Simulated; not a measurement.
## Run, Sr2CuO3

The input, for the program (plane waves, PAW):

```yaml
crystal:
  lattice:
    - [-6.33623845, 1.95120249, 1.74556361]
    - [12.67247691, -3.90240497, 3.49112722]
    - [6.33623845, 1.95120249, -1.74556361]
  atoms:
    - { symbol: O, position: [0.0, 0.0, 0.0] }
    - { symbol: O, position: [0.0, 0.5, 0.0] }
    - { symbol: Sr, position: [0.5, 0.17605, 0.8521] }
    - { symbol: Sr, position: [0.5, 0.67605, 0.8521] }
    - { symbol: Sr, position: [0.5, 0.32395, 0.1479] }
    - { symbol: Sr, position: [0.5, 0.82395, 0.1479] }
    - { symbol: Cu, position: [0.5, 0.0, 0.5], spin: 1.0 }
    - { symbol: Cu, position: [0.5, 0.5, 0.5], spin: -1.0 }
    - { symbol: O, position: [0.5, 0.07735, 0.6547] }
    - { symbol: O, position: [0.5, 0.57735, 0.6547] }
    - { symbol: O, position: [0.5, 0.42265, 0.3453] }
    - { symbol: O, position: [0.5, 0.92265, 0.3453] }
  symmetry: { detect: false, time_reversal: true }
kpoints:
  mp_grid: { grid: [8, 4, 8], shift: [0, 0, 0] }
  band_path:
    path:
      - [0.0, 0.0, 0.0]
      - [-0.5, 1.0, 0.5]
      - [-0.73102646, 0.53794708, 0.73102646]
      - [-0.26897354, -0.53794708, 0.26897354]
      - [0.0, 0.0, 0.0]
      - [0.27370728, -0.54741455, 0.27370728]
      - [-0.27370728, 0.54741455, 0.72629272]
      - [-0.5, 1.0, 0.5]
      - [0.0, 0.0, 0.0]
      - [-0.5, 0.0, 0.5]
      - [-0.25, -0.5, 0.75]
    npoints: 6
magnetization:
  spin_polarized: true
scf:
  occupations: { method: fermi_dirac }
  lower_state_search: "off"
  max_iter: 200
hamiltonian:
  pseudopotentials: { kind: paw }
  xc: pbe
  hubbard:
    projectors: all-electron-ortho-atomic
    sites: [{ species: Cu, l: d, u: 2.26, j: 0.75 }]
total_charge: -1
basis:
  ecutwfc: 420
  fft_grid_basis: typed
output:
  forces: true
  stress: true
  eigenvalues: true
  bader: true
  populations: true
  elf: true
  write_potential: true
  volumetric_format: npy
  dos:
    e_range: [-12, 8]
    de: 0.05
    projected: { site_lists: { Cu: [Cu], O: [O], Sr: [Sr] } }
checkpoint:
  read: saved_state
```

The run starts from an earlier solution of this cell. No atom carries over 0.3 μB, and the net moment is 0.00 μB a cell; the state need not be the lowest.

Parts of the output:

```
O: projections on atomic orbitals take those of the free atom [He] 2s2 2p4, of charge +0.00 (hamiltonian.pseudopotentials.projection_atoms); the dataset's partial waves leave at most 1.9e-8 of an orbital's norm unspanned inside its sphere
Sr: projections on atomic orbitals take those of the free atom [Ar 3d10] 4s2 4p6 5s2, of charge +0.00 (hamiltonian.pseudopotentials.projection_atoms); the dataset's partial waves leave at most 2.8e-6 of an orbital's norm unspanned inside its sphere
Cu: projections on atomic orbitals take those of the free atom [Ne] 3s2 3p6 3d10 4s1, of charge +0.00 (hamiltonian.pseudopotentials.projection_atoms); the dataset's partial waves leave at most 2.0e-6 of an orbital's norm unspanned inside its sphere
Pseudopotentials: kind: paw
Pseudopotential: O, paw, valence charge 6, recommended cutoff 420 eV (normal), O.paw
Pseudopotential: Sr, paw, valence charge 10, recommended cutoff 420 eV (normal), Sr.paw
Pseudopotential: Cu, paw, valence charge 19, recommended cutoff 420 eV (normal), Cu.paw
Functional definition: PBE
  exchange = pbe_x(kappa = kappa, mu = beta*pi^2/3)
  correlation = pbe_c(beta = beta)
Crystal: 12 atoms, lattice volume = 172.647 Å³
Basis set: ecut = 420 eV, 3397 PW (Γ), exchange–correlation on 96×192×96 points (8 copies of the dense FFT grid, shifted against one another)
Bands: 71, of which v1, the nominal top of the filled ones, is band 58 counted from 1 (57 counted from 0)
Symmetry: 1 space group operations
k-points: 132 of 256 (time reversal used)
Initial density: read from a saved state, or passed on in memory by an earlier SCF of this step, an earlier step, the calling program or the single point that the run made first
Starting moments: Σ|m| = 2 μB on 2 of 12 sites; this step starts from the density that it was given
Functional: x = pbe(κ = 0.804, μ = 0.2195), c = pbe(β = 0.0667)
Magnetization:  0.0000 μB (57.5000 up, 57.5000 down)
Absolute magnetization: 0.9714 μB (∫|ρ↑−ρ↓|, with the PAW one-centre terms)
Spin contamination: 0.3443 ħ² per cell (⟨S²⟩ above its minimum at these occupations)
Per-site moments (μB) at R_I (Å): [(0.0701, 0.8049), (-0.0701, 0.8049), (0.0024, 1.0319), (-0.0024, 1.0319), (-0.0024, 1.0319), (0.0024, 1.0319), (0.2611, 0.8049), (-0.2611, 0.8049), (0.0497, 0.8087), (-0.0497, 0.8087), (-0.0497, 0.8087), (0.0497, 0.8087)]
Free energy (F): -30830.1909 eV
Harris-Foulkes:  -30830.1909 eV  (|F-HF|=1.13e-9)
Internal energy: -30830.1266 eV  (E = F + TS)
E sigma→0 (E₀):  -30830.1587 eV
Entropy (-TS):   -0.0643 eV (-5.357 meV/atom)
Fermi energy:    11.4919 eV
--- Forces (eV/Å), atoms counted from 1 ---
  atom   1  O      0.0000     0.0000     0.0000
  atom   2  O      0.0000     0.0000     0.0000
  atom   3  Sr     0.5008     0.0000     0.0000
  atom   4  Sr     0.5008     0.0000     0.0000
  atom   5  Sr    -0.5008     0.0000     0.0000
  atom   6  Sr    -0.5008     0.0000     0.0000
  atom   7  Cu     0.0000     0.0000     0.0000
  atom   8  Cu     0.0000     0.0000     0.0000
  atom   9  O      1.4028     0.0000     0.0000
  atom  10  O      1.4028     0.0000     0.0000
  atom  11  O     -1.4028     0.0000     0.0000
  atom  12  O     -1.4028     0.0000     0.0000
--- Stress (GPa, compression-positive) ---
        3.7474       0.0000      -0.0001
        0.0000       3.6987      -0.0004
       -0.0001      -0.0004      -4.3653
  P = ⅓ Tr σ = 1.0269 GPa (10.269 kbar)
--- Löwdin populations: 12 sites ---
  site symbol       q [e]    m [muB]
     0      O      7.2061     0.0889
     1      O      7.2061    -0.0889
     2     Sr      8.3530     0.0019
     3     Sr      8.3530    -0.0019
     4     Sr      8.3530    -0.0019
     5     Sr      8.3530     0.0019
     6     Cu     18.2466     0.2252
     7     Cu     18.2466    -0.2252
     8      O      7.2670     0.0624
     9      O      7.2670    -0.0624
    10      O      7.2670    -0.0624
    11      O      7.2670     0.0624
  spilling = 0.0140 (of n_electrons = 115.0000)
```

Origin: a database entry at a rescaled volume. Caveats: the k mesh is coarse if the cell is a metal; charged cell with a uniform background.

The run behind this (12 atoms in its input) needed 9.2 min (wall time) on 2 threads (processor not recorded). The program was a development build.
